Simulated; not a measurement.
# HfPt: all-electron results

```
CELL_PARAMETERS angstrom
3.23000 0.00000 0.00000
0.00000 3.23000 0.00000
0.00000 0.00000 3.23000
ATOMIC_POSITIONS crystal
Hf 0.00000 0.00000 0.00000
Pt 0.50000 0.50000 0.50000
```

Atom numbers follow the list: Hf1, Pt2.

The geometry is COD entry 1522741, unchecked; take it as a test cell.

Spin–orbit coupling is left out, though it moves levels of the heavy atoms by tenths of an eV or more.

All numbers are computed: DFT, PBEsol, all-electron LAPW, scalar-relativistic; DFT, PBEsol, PAW with the program's default frozen-core files, scalar-relativistic.

For LAPW: a Γ-centred 11×11×11 k mesh, Fermi–Dirac smearing of 0.03 eV, basis error target 1 meV/atom, no spin polarisation. PAW takes a cutoff of 420 eV at this cell (files made with PBE, cores remade for this functional). The runs share mesh, smearing and spin set-up. Values come from LAPW unless marked.

- Pressure at this cell: 130.9 kbar
- Band gap: none: bands cross the Fermi level, a metal
- Density of states at the Fermi level (0.2 eV bin): 1.52 states/eV per cell
- Löwdin charges (with 0.22 e of the cell spilling out of the atomic basis, so their sizes and signs hang on that basis): Hf1 0.00, Pt2 0.22 e
- Bader charges (from the PAW run): Hf1 +1.60, Pt2 -1.60 e
- Volume per atom: 16.85 Å³

Run times: of two timed runs behind this (inputs of 2 atoms), the shorter took 13 s of wall time and the longer 27 s, on one thread of Intel Xeon 6975P-C (Granite Rapids). Launch command: `dft run input.yaml --threads 1 --pin off --max-ram 3072MiB --backend cpu --events-out ev --progress --plain --runs-dir out`. The hosts were shared with other jobs. The program was a development build.
